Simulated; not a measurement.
# ZrPbO3 (Pm-3m): notebook

One crystal, ZrPbO3, is run at these levels: PBEsol, r2SCAN; tasks: band structure.

Everything below comes from runs of the program. Logs are shortened: lines on timing, memory, paths and dates and some standing lists are left out, and cuts for length are marked.

### 1 Starting point

The structure is cubic, space group Pm-3m (No. 221). The conventional cell has a = 4.209 Å, b = 4.209 Å, c = 4.209 Å, α = 90.00°, β = 90.00°, γ = 90.00°. Pb (site symmetry m-3m) is surrounded by 12 O at 2.98 Å. Zr (site symmetry m-3m) has 6 O at 2.10 Å as nearest neighbours. O (site symmetry 4/mmm) has 2 Zr at 2.10 Å as nearest neighbours.

The cell is a database's computed one.

### 2 Band structure, PBEsol

File input.yaml:

```yaml
crystal:
  lattice:
    - [4.208933, 0.0, 0.0]
    - [0.0, 4.208933, 0.0]
    - [0.0, 0.0, 4.208933]
  atoms:
    - { symbol: Pb, position: [0.5, 0.5, 0.5] }
    - { symbol: Zr, position: [0.0, 0.0, 0.0] }
    - { symbol: O, position: [0.0, 0.5, 0.0] }
    - { symbol: O, position: [0.0, 0.0, 0.5] }
    - { symbol: O, position: [0.5, 0.0, 0.0] }
hamiltonian:
  xc: pbesol
  pseudopotentials: { kind: paw }
kpoints:
  mp_grid: { grid: [6, 6, 6] }
  band_path:
    path:
      - [[0.0, 0.0, 0.0], [0.0, 0.5, 0.0], [0.5, 0.5, 0.0], [0.0, 0.0, 0.0], [0.5, 0.5, 0.5], [0.0, 0.5, 0.0]]
      - [[0.5, 0.5, 0.0], [0.5, 0.5, 0.5]]
    npoints: 14
scf:
  occupations: { method: fermi_dirac, width: 0.05 }
  n_extra_bands: 12
output:
  forces: true
  stress: true
  eigenvalues: true
  fatbands: true
  write_density: true
  write_potential: true
  elf: true
  volumetric_format: npy
```

Potentials or basis: built-in PAW.

Started as:

```bash
$ dft run input.yaml --threads 2 --pin off --max-ram 5632MiB --backend cpu --events-out ev --progress --plain --runs-dir out
```

Log:

```text
Warning: RAYON_NUM_THREADS=2 ignored (pool sized by the plan → 2); use --threads N
scf.n_extra_bands = 12 over 22 filled bands (N_el = 44.0): the run solves 34 bands
Engine: dft, aarch64-unknown-linux-gnu
Pseudopotentials: kind: paw
Pseudopotential: Pb, paw, valence charge 14, recommended cutoff 420 eV (normal), Pb.paw
Pseudopotential: Zr, paw, valence charge 12, recommended cutoff 420 eV (normal), Zr.paw
Pseudopotential: O, paw, valence charge 6, recommended cutoff 420 eV (normal), O.paw
Functional definition: PBEsol
  exchange = pbesol_x
  correlation = pbesol_c
Crystal: 5 atoms, lattice volume = 74.562 Å³
Basis set: ecut = 420 eV, 1419 PW (Γ), exchange–correlation on 60×60×60 points (8 copies of the dense FFT grid, shifted against one another)
Bands: 34, of which v1, the nominal top of the filled ones, is band 22 counted from 1 (21 counted from 0)
Symmetry: 48 space group operations
Space group: Pm-3m (ITA 221), of the structure as read, at distance tolerance 4.2e-5 Å
k-points: 20 of 216
Non-local potential: Pb, projectors of the file, l = 0: 2, l = 1: 2, l = 2: 2, l = 3: 2
Non-local potential: Zr, projectors of the file, l = 0: 3, l = 1: 2, l = 2: 2, l = 3: 2
Non-local potential: O, projectors of the file, l = 0: 2, l = 1: 2, l = 2: 1
PAW form: soft (Blöchl's): semilocal exchange-correlation on the pseudo side does not see the compensation charge
PAW frozen core: Pb, regenerated for the run's functional, and the local potential with it (the file was generated under x = pbe(κ = 0.804, μ = 0.2195149727645171), c = pbe(β = 0.06672455060314922))
PAW frozen core: Zr, regenerated for the run's functional, and the local potential with it (the file was generated under x = pbe(κ = 0.804, μ = 0.2195149727645171), c = pbe(β = 0.06672455060314922))
PAW frozen core: O, regenerated for the run's functional, and the local potential with it (the file was generated under x = pbe(κ = 0.804, μ = 0.2195149727645171), c = pbe(β = 0.06672455060314922))
PAW one-centre angular grid: Pb, 590 points (default); XC on 64 Gauss nodes
PAW one-centre angular grid: Zr, 590 points (default); XC on 64 Gauss nodes
PAW one-centre angular grid: O, 110 points (default); XC on 64 Gauss nodes
Initial density: superposition of atomic densities (neutral atoms: chi_scale 0, normalization atom), corrected by the library's trained network
Initial wavefunctions: pseudopotential atomic-orbital guess
Functional: x = pbesol(κ = 0.804, μ = 0.12345679012345678), c = pbesol(β = 0.046)
SCF iter   1: F=—  HF=-17570.768697 eV  |F-HF|=—  |Δ(HF+E_count)|=         —  Δρ=1.67e-2  dr2=1.87e-1  ethr=1.77e-3  ⟨swp⟩=6.2  Hψ=3301  notcnv=0  defer=6
preconditioner: auto → Resta (q_TF=auto, 2.499 Å⁻¹)  ε∞=3.2  [insulator: Δε(μ)=1.988 eV  Ē_g=18.842 eV  σ=0.050 eV  W_gap=1.00  n_scr=18 (ndim 8)  ℏωp=27.9 eV  f_vac=0.000  D(μ)=0.00/eV (n_scr^D=0)  ε∞_Penn≈3.2]
SCF iter   2: F=—  HF=-17570.734232 eV  |F-HF|=—  |Δ(HF+E_count)|=   3.45e-2  Δρ=6.45e-3  dr2=3.41e-2  ethr=4.25e-4  ⟨swp⟩=2.0  Hψ=945  notcnv=0  defer=92
SCF iter   3: F=—  HF=-17570.726972 eV  |F-HF|=—  |Δ(HF+E_count)|=   7.26e-3  Δρ=1.02e-3  dr2=8.71e-4  ethr=7.74e-5  ⟨swp⟩=2.0  Hψ=858  notcnv=0  defer=100
SCF iter   4: F=—  HF=-17570.726734 eV  |F-HF|=—  |Δ(HF+E_count)|=   2.38e-4  Δρ=8.87e-5  dr2=3.00e-6  ethr=1.98e-6  ⟨swp⟩=2.6  Hψ=971  notcnv=0  defer=100
SCF iter   5: F=—  HF=-17570.726758 eV  |F-HF|=—  |Δ(HF+E_count)|=   2.43e-5  Δρ=1.70e-5  dr2=1.41e-7  ethr=6.82e-9  ⟨swp⟩=2.0  Hψ=1005  notcnv=0  defer=100
SCF iter   6: F=-17570.726758 eV  HF=-17570.726758 eV  |F-HF|=8.04e-10  |Δ(HF+E_count)|=   3.39e-8  Δρ=3.38e-6  dr2=6.85e-9  ethr=2.27e-10  ⟨swp⟩=13.0  Hψ=4487  notcnv=0
SCF 1 converged in 6 iterations: F = -17570.726758 eV  dr2 = 6.85e-9
NSCF: frozen V_eff on 86 k-points
SCF converged after 6 iterations
Free energy (F): -17570.726758 eV
Harris-Foulkes:  -17570.726758 eV  (|F-HF|=8.04e-10)
Internal energy: -17570.726758 eV  (E = F + TS)
E sigma→0 (E₀):  -17570.726758 eV
Fermi energy:    10.091673 eV
--- Per-component energies (eV) ---
  E_band       = -151.685364
  E_kinetic    = 1139.726461
  E_local      = -2564.206893  (includes V_loc(G=0)·N_el)
  E_nonlocal   = 573.666046
  E_hartree    = 908.979286
  E_xc         = -598.878590
  E_vxc        = -604.276152  (∫ρ·V_xc dr)
  E_paw        = -13606.718037  (= ΣΔE_a)
  E_vpaw       = -514.557905  (= ΣTr[D̂ρ^β])
  E_aug_tail   = 0.007362  (compensation charges beyond the density's cutoff)
  E_ewald      = -3423.636094
  E_core_change = 0.333701  (= ΣΔE_core)
  E_smearing   = -0.000000  (= −TS)
  E_closure    = -0.000000  (closes the sum)
  Σ components = -17570.726758   (vs F -17570.726758, Δ=0.00e0)
--- Forces (eV/Å), atoms counted from 1 ---
  atom   1  Pb     0.00000000    -0.00000000     0.00000000
  atom   2  Zr    -0.00000000     0.00000000     0.00000000
  atom   3  O      0.00000000    -0.00000000     0.00000000
  atom   4  O      0.00000000     0.00000000    -0.00000000
  atom   5  O      0.00000000    -0.00000000    -0.00000000
  max |Σ_I F_I| component: 7.83e-29 eV/Å
--- Stress (GPa, compression-positive) ---
       -7.408536       0.000000       0.000000
        0.000000      -7.408536       0.000000
        0.000000       0.000000      -7.408536
  P = ⅓ Tr σ = -7.4085 GPa (-74.085 kbar)
--- Band table (eV; the first three rows and the last of 20) ---
  k-point 0: bands = ["-38.0818", "-16.2564", "-16.2564", "-16.2564", "-7.6332", "-7.2847", "-7.2847", "-6.8234", "-6.8234", "-6.8234", "-6.6195", "-6.6195", "2.6138", "6.4747", "6.4747", "6.4747", "7.9928", "7.9928", "7.9928", "8.4891", "8.4891", "8.4891", "12.4983", "12.4983", "12.4983", "15.0723", "15.0723", "15.0723", "16.1013", "16.1013", "18.1879", "18.1879", "19.5059", "24.7819"]
  k-point 1: bands = ["-38.0811", "-16.3175", "-16.2550", "-16.2550", "-7.5341", "-7.2443", "-7.1690", "-6.8275", "-6.8275", "-6.8230", "-6.6614", "-6.5670", "2.4161", "6.5059", "6.5059", "6.5586", "7.8117", "7.8117", "7.9299", "7.9523", "8.4493", "8.4493", "12.5099", "12.9832", "12.9832", "13.8292", "14.9495", "14.9495", "16.1375", "16.9651", "18.4930", "18.8973", "20.6345", "23.9303"]
  k-point 2: bands = ["-38.0796", "-16.4346", "-16.2521", "-16.2521", "-7.4114", "-7.1377", "-6.9635", "-6.8356", "-6.8356", "-6.8222", "-6.7714", "-6.3325", "2.0786", "5.7496", "6.5403", "6.5403", "7.5075", "7.5075", "7.8102", "8.2346", "8.4496", "8.4496", "12.0825", "12.5335", "13.6934", "13.6934", "14.9575", "14.9575", "16.1918", "18.1787", "19.2250", "19.9525", "22.8884", "22.8884"]
  k-point 19: bands = ["-38.0733", "-16.4758", "-16.4758", "-16.4758", "-7.0169", "-7.0169", "-7.0169", "-6.7981", "-6.7981", "-5.9426", "-5.9426", "-5.9426", "2.8882", "4.5819", "4.5819", "4.5819", "5.1846", "5.1846", "5.4248", "8.9318", "8.9318", "8.9318", "14.3356", "14.3356", "14.3356", "15.8140", "15.8140", "15.8140", "19.0800", "19.0800", "19.0800", "20.8135", "20.8135", "22.9207"]
```

bands.tsv:

```text
# k_distance	band_0	band_1	band_2	band_3	band_4	band_5	band_6	band_7	band_8	band_9	band_10	band_11	band_12	band_13	band_14	band_15	band_16	band_17	band_18	band_19	band_20	band_21	band_22	band_23	band_24	band_25	band_26	band_27	band_28	band_29	band_30	band_31	band_32	band_33
[... 101 lines left out ...]
5.643222	-48.164938	-26.567464	-26.567464	-26.567464	-17.108533	-17.108533	-17.108533	-16.889819	-16.889819	-16.034282	-16.034282	-16.034282	-7.203495	-5.509784	-5.509784	-5.509784	-4.907088	-4.907088	-4.666854	-1.159896	-1.159896	-1.159896	4.243886	4.243886	4.243886	5.722327	5.722327	5.722327	8.988352	8.988352	8.988352	10.721823	10.721823	12.828983
```

rho_z.tsv:

```text
# z_ang	rho[e/angstrom^3]
# format = dft-planar-average/11
# lattice	4.208933000	0.000000000	0.000000000
# lattice	0.000000000	4.208933000	0.000000000
# lattice	0.000000000	0.000000000	4.208933000
# sites	5
# site	82	2.104466500	2.104466500	2.104466500
# site	40	0.000000000	0.000000000	0.000000000
# site	8	0.000000000	2.104466500	0.000000000
# site	8	0.000000000	0.000000000	2.104466500
# site	8	2.104466500	0.000000000	0.000000000
0.000000	1.250562e0
0.140298	1.185971e0
0.280596	1.005075e0
0.420893	7.562717e-1
0.561191	5.151542e-1
0.701489	3.358088e-1
[... 22 lines left out ...]
3.928337	1.005075e0
4.068635	1.185971e0
```

Run time: 6.6 s. Hardware: 2 threads of Arm Neoverse V1, shared host; peak memory 0.41 GiB.

What came out:

```yaml
Free_energy: -17570.7268 eV
Pressure: -7.4 GPa
Band_gap_on_the_k_mesh: 2.19 eV, indirect (least direct gap 2.34 eV)
Band_gap_along_the_path: 2.19 eV, indirect (least direct gap 2.34 eV)
```

Levels at the corners of the path, in eV from the valence-band top:
```
point  band 20  band 21  band 22  band 23  band 24  band 25
    Γ    -0.46    -0.46    -0.46     3.55     3.55     3.55
    X    -0.49    -0.49    -0.14     2.19     3.59     4.85
    M    -1.67    -0.88     0.00     4.13     4.21     4.21
    Γ    -0.46    -0.46    -0.46     3.55     3.55     3.55
    R    -0.02    -0.02    -0.02     5.38     5.38     5.38
    X    -0.49    -0.49    -0.14     2.19     3.59     4.85
    M    -1.67    -0.88     0.00     4.13     4.21     4.21
    R    -0.02    -0.02    -0.02     5.38     5.38     5.38
```

Caveat: the pressure holds a Pulay correction of +0.5 GPa for the finite cutoff; spin-orbit coupling is left out, which as a rule narrows the gap of such compounds by several tenths of an eV; the PAW data sets come from PBE, with cores solved anew for the run's functional, which leaves a small shift of forces and pressure. PBEsol gaps usually lie below the measured ones, often by a third to a half.

### 3 Band structure, r2SCAN

Changes to input.yaml since step 2:

```diff
@@ -12,3 +12,3 @@
 hamiltonian:
-  xc: pbesol
+  xc: r2scan
   pseudopotentials: { kind: paw }
@@ -28,3 +28,3 @@
   eigenvalues: true
-  fatbands: true
+  fatbands: false
   write_density: true
```

Potentials or basis: built-in PAW.

Started as:

```bash
$ dft run input.yaml --threads 2 --pin off --max-ram 5632MiB --backend cpu --events-out ev --progress --plain --runs-dir out
```

Log:

```text
Warning: RAYON_NUM_THREADS=2 ignored (pool sized by the plan → 2); use --threads N
scf.n_extra_bands = 12 over 22 filled bands (N_el = 44.0): the run solves 34 bands
[... 2 set-up lines as earlier in the session ...]
Pseudopotential: Pb, paw, valence charge 14, recommended cutoff 500 eV (meta_gga), Pb.paw
Pseudopotential: Zr, paw, valence charge 12, recommended cutoff 500 eV (meta_gga), Zr.paw
Pseudopotential: O, paw, valence charge 6, recommended cutoff 500 eV (meta_gga), O.paw
Functional definition: r2SCAN
  parameter k0 = 0.174
  parameter k1 = 0.065
  parameter a1 = 4.9479
  exchange = r2scan_x(k0 = k0, k1 = k1, a1 = a1)
  correlation = r2scan_c
Crystal: 5 atoms, lattice volume = 74.562 Å³
Basis set: ecut = 500 eV, 1863 PW (Γ), exchange–correlation on 128×128×128 points (64 copies of the dense FFT grid, shifted against one another)
Bands: 34, of which v1, the nominal top of the filled ones, is band 22 counted from 1 (21 counted from 0)
[... 2 set-up lines as earlier in the session ...]
k-points: 20 of 216
[... 4 set-up lines as earlier in the session ...]
PAW frozen core: Pb, regenerated for the run's functional (the file was generated under x = pbe(κ = 0.804, μ = 0.2195149727645171), c = pbe(β = 0.06672455060314922))
PAW frozen core: Zr, regenerated for the run's functional (the file was generated under x = pbe(κ = 0.804, μ = 0.2195149727645171), c = pbe(β = 0.06672455060314922))
PAW frozen core: O, regenerated for the run's functional (the file was generated under x = pbe(κ = 0.804, μ = 0.2195149727645171), c = pbe(β = 0.06672455060314922))
PAW one-centre angular grid: Pb, 590 points (default); XC on 160 Gauss nodes
PAW one-centre angular grid: Zr, 590 points (default); XC on 160 Gauss nodes
PAW one-centre angular grid: O, 302 points (default); XC on 160 Gauss nodes
[... 2 set-up lines as earlier in the session ...]
Functional: x = r2scan, c = r2scan; τ floored in thin density (d = 2e-4 eV/Å³)
SCF iter   1: F=—  HF=-17827.016015 eV  |F-HF|=—  |Δ(HF+E_count)|=         —  Δρ=1.21e-2  dr2=1.32e-1  dr2_τ=2.07e-1  ethr=1.77e-3  ⟨swp⟩=6.2  Hψ=3107  notcnv=0  defer=9
preconditioner: auto → Resta (q_TF=auto, 2.499 Å⁻¹)  ε∞=2.9  [insulator: Δε(μ)=2.932 eV  Ē_g=20.152 eV  σ=0.050 eV  W_gap=1.00  n_scr=18 (ndim 8)  ℏωp=27.9 eV  f_vac=0.000  D(μ)=0.00/eV (n_scr^D=0)  ε∞_Penn≈2.9]
SCF iter   2: F=—  HF=-17827.057552 eV  |F-HF|=—  |Δ(HF+E_count)|=   4.15e-2  Δρ=6.11e-3  dr2=1.01e-2  dr2_τ=5.79e-3  ethr=3.00e-4  ⟨swp⟩=2.3  Hψ=1300  notcnv=0  defer=107
SCF iter   3: F=—  HF=-17827.056825 eV  |F-HF|=—  |Δ(HF+E_count)|=   7.27e-4  Δρ=2.47e-3  dr2=3.10e-3  dr2_τ=2.52e-4  ethr=2.31e-5  ⟨swp⟩=2.4  Hψ=947  notcnv=0  defer=107
SCF iter   4: F=—  HF=-17827.056430 eV  |F-HF|=—  |Δ(HF+E_count)|=   3.95e-4  Δρ=4.87e-4  dr2=9.99e-5  dr2_τ=1.51e-5  ethr=7.04e-6  ⟨swp⟩=2.8  Hψ=1019  notcnv=0  defer=107
SCF iter   5: F=—  HF=-17827.056458 eV  |F-HF|=—  |Δ(HF+E_count)|=   2.72e-5  Δρ=1.00e-4  dr2=6.73e-6  dr2_τ=6.76e-7  ethr=2.27e-7  ⟨swp⟩=2.0  Hψ=833  notcnv=0  defer=107
SCF iter   6: F=—  HF=-17827.056460 eV  |F-HF|=—  |Δ(HF+E_count)|=   1.95e-6  Δρ=2.01e-5  dr2=2.66e-7  dr2_τ=5.46e-8  ethr=1.53e-8  ⟨swp⟩=2.0  Hψ=902  notcnv=0  defer=107
SCF iter   7: F=-17827.056460 eV  HF=-17827.056460 eV  |F-HF|=3.88e-8  |Δ(HF+E_count)|=   4.79e-8  Δρ=8.59e-6  dr2=6.04e-8  dr2_τ=2.42e-9  ethr=2.27e-10  ⟨swp⟩=13.6  Hψ=4645  notcnv=0
SCF 1 converged in 7 iterations: F = -17827.056460 eV  dr2 = 6.04e-8
NSCF: frozen V_eff on 86 k-points
SCF converged after 7 iterations
Free energy (F): -17827.056460 eV
Harris-Foulkes:  -17827.056460 eV  (|F-HF|=3.88e-8)
Internal energy: -17827.056460 eV  (E = F + TS)
E sigma→0 (E₀):  -17827.056460 eV
Fermi energy:    10.215920 eV
--- Per-component energies (eV) ---
  E_band       = -179.500477
  E_kinetic    = 1144.799564
  E_local      = -2568.663655  (includes V_loc(G=0)·N_el)
  E_nonlocal   = 567.247670
  E_hartree    = 916.930345
  E_xc         = -586.657369
  E_vxc        = -676.119751  (∫ρ·V_xc dr)
  E_paw        = -13877.784898  (= ΣΔE_a)
  E_vpaw       = -524.101781  (= ΣTr[D̂ρ^β])
  E_aug_tail   = 0.003039  (compensation charges beyond the density's cutoff)
  E_vtau       = 43.470095  (kinetic-family band-sum trace: ∫τ·v_τ [+ j·A + Jᵃ·Aᵃ] dr)
  E_ewald      = -3423.636094
  E_core_change = 0.704938  (= ΣΔE_core)
  E_smearing   = -0.000000  (= −TS)
  E_closure    = 0.000000  (closes the sum)
  Σ components = -17827.056460   (vs F -17827.056460, Δ=0.00e0)
--- Forces (eV/Å), atoms counted from 1 ---
  atom   1  Pb     0.00000000    -0.00000000    -0.00000000
  atom   2  Zr    -0.00000000     0.00000000    -0.00000000
  atom   3  O      0.00000000    -0.00000000    -0.00000000
  atom   4  O      0.00000000     0.00000000    -0.00000000
  atom   5  O      0.00000000    -0.00000000     0.00000000
  max |Σ_I F_I| component: 1.67e-28 eV/Å
--- Stress (GPa, compression-positive) ---
       -5.588555       0.000000       0.000000
        0.000000      -5.588555       0.000000
        0.000000       0.000000      -5.588555
  P = ⅓ Tr σ = -5.5886 GPa (-55.886 kbar)
--- Band table (eV; the first three rows and the last of 20) ---
  k-point 0: bands = ["-39.8565", "-17.2641", "-17.2641", "-17.2641", "-8.8200", "-8.4315", "-8.4315", "-7.6211", "-7.6211", "-7.6211", "-7.5236", "-7.5236", "2.4958", "6.3502", "6.3502", "6.3502", "7.8302", "7.8302", "7.8302", "8.3075", "8.3075", "8.3075", "12.9318", "12.9318", "12.9318", "15.4728", "15.4728", "15.4728", "16.4853", "16.4853", "18.8458", "18.8458", "20.3548", "25.6148"]
  k-point 1: bands = ["-39.8557", "-17.3339", "-17.2627", "-17.2627", "-8.7264", "-8.4022", "-8.2751", "-7.6251", "-7.6251", "-7.6208", "-7.5547", "-7.5013", "2.2927", "6.3870", "6.3870", "6.4235", "7.6609", "7.6609", "7.7719", "7.7948", "8.2696", "8.2696", "12.9433", "13.3971", "13.3971", "14.2248", "15.3445", "15.3445", "16.5144", "17.3579", "19.1705", "19.6001", "21.4793", "24.8657"]
  k-point 2: bands = ["-39.8541", "-17.4670", "-17.2598", "-17.2598", "-8.6219", "-8.3361", "-7.9206", "-7.6329", "-7.6329", "-7.6245", "-7.6200", "-7.3909", "1.9485", "5.5635", "6.4404", "6.4404", "7.3552", "7.3552", "7.6599", "8.1309", "8.2703", "8.2703", "12.4529", "12.9664", "14.0843", "14.0843", "15.3425", "15.3425", "16.5594", "18.6357", "19.9487", "20.7140", "23.7930", "23.8737"]
  k-point 19: bands = ["-39.8469", "-17.5159", "-17.5159", "-17.5159", "-7.9179", "-7.9179", "-7.9179", "-7.6003", "-7.6003", "-7.0573", "-7.0573", "-7.0573", "2.7862", "4.4979", "4.4979", "4.4979", "4.9471", "4.9471", "5.2991", "8.7863", "8.7863", "8.7863", "14.7187", "14.7187", "14.7187", "16.2292", "16.2292", "16.2292", "19.8998", "19.8998", "19.8998", "21.3212", "21.3212", "24.0032"]
```

Run time: 9.9 s. Hardware: 2 threads of Arm Neoverse V1, shared host; peak memory 0.53 GiB.

What came out:

- Free energy: -17827.0565 eV
- Pressure: -5.6 GPa
- Band gap on the k mesh: 2.73 eV, indirect (least direct gap 2.86 eV)
- Band gap along the path: 2.73 eV, indirect (least direct gap 2.86 eV)

Levels at the corners of the path, in eV from the valence-band top:
```tsv
point	band 19	band 20	band 21	band 22	band 23	band 24	band 25	band 26
Γ	-0.98	-0.50	-0.50	-0.50	4.12	4.12	4.12	6.67
X	-1.20	-0.52	-0.52	-0.12	2.73	4.17	5.37	5.37
M	-1.95	-1.64	-0.92	0.00	4.68	4.71	4.71	6.17
Γ	-0.98	-0.50	-0.50	-0.50	4.12	4.12	4.12	6.67
R	-3.51	-0.02	-0.02	-0.02	5.91	5.91	5.91	7.42
X	-1.20	-0.52	-0.52	-0.12	2.73	4.17	5.37	5.37
M	-1.95	-1.64	-0.92	0.00	4.68	4.71	4.71	6.17
R	-3.51	-0.02	-0.02	-0.02	5.91	5.91	5.91	7.42
```

Caveat: spin-orbit coupling is left out, which as a rule narrows the gap of such compounds by several tenths of an eV; the PAW data sets come from PBE, with cores solved anew for the run's functional, which leaves a small shift of forces and pressure. r2SCAN opens gaps a little over a GGA but as a rule still falls short of measured ones.
